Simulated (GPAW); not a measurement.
GaAs:

```
As Ga
1.0
     3.99359    0.00000    0.00000
    -1.99680    3.45855    0.00000
     0.00000    0.00000    6.58611
As Ga
2 2
Cartesian
  1.9968 1.1529 5.7564
  0.0000 2.3057 2.4633
  1.9968 1.1529 3.2929
  0.0000 2.3057 6.5860
```

Measurements of this composition are mostly on another form, of space group No. 216.

* Program: GPAW 26.7.0
* Task: relaxation of cell and atoms
* Functional: OLYP
* Potentials or basis: PAW data sets generated in the run's folder for this functional
* Cutoff: 600 eV
* Basis: pw
* k mesh: 6 × 6 × 3
* Occupations: fermi-dirac, width 0.05 eV
* Spin: no spin polarisation

At the start: pressure 4.8 GPa; volume 22.74 Å³/atom.

Problem. How do energy, volume and symmetry change on relaxing?

Solution. Over 6 steps the energy falls by 23.7 meV/atom and the volume is 24.44 Å³/atom (+7.5 %); space group P6_3mc (No. 186, to 0.05 Å).

Step by step:
```csv
step,energy change (eV),largest force (eV/Å),pressure (GPa),volume (Å³)
1,0.0000,0.0155,4.83,90.97
2,-0.0191,0.0069,4.26,91.64
3,-0.0939,0.0345,0.36,97.09
4,-0.0946,0.0277,0.04,97.64
5,-0.0947,0.0196,-0.01,97.73
6,-0.0947,0.0072,-0.03,97.76
```

Final structure:
```xyz
4
Lattice="4.0930 0.0000 0.0000 -2.0465 3.5446 0.0000 0.0000 0.0000 6.7382" Properties=species:S:1:pos:R:3 pbc="T T T"
As    2.0465    1.1815    5.8899
As    0.0000    2.3631    2.5208
Ga    2.0465    1.1815    3.3684
Ga    0.0000    2.3631    6.7375
```

Caveat: the real-space grid changes only in steps as the cell moves.

Time and hardware: the OLYP cell relaxation behind this (4 atoms in its input) took 36 s of wall time on one thread of AMD EPYC 9B45 (Zen 5). The host was shared with other jobs.
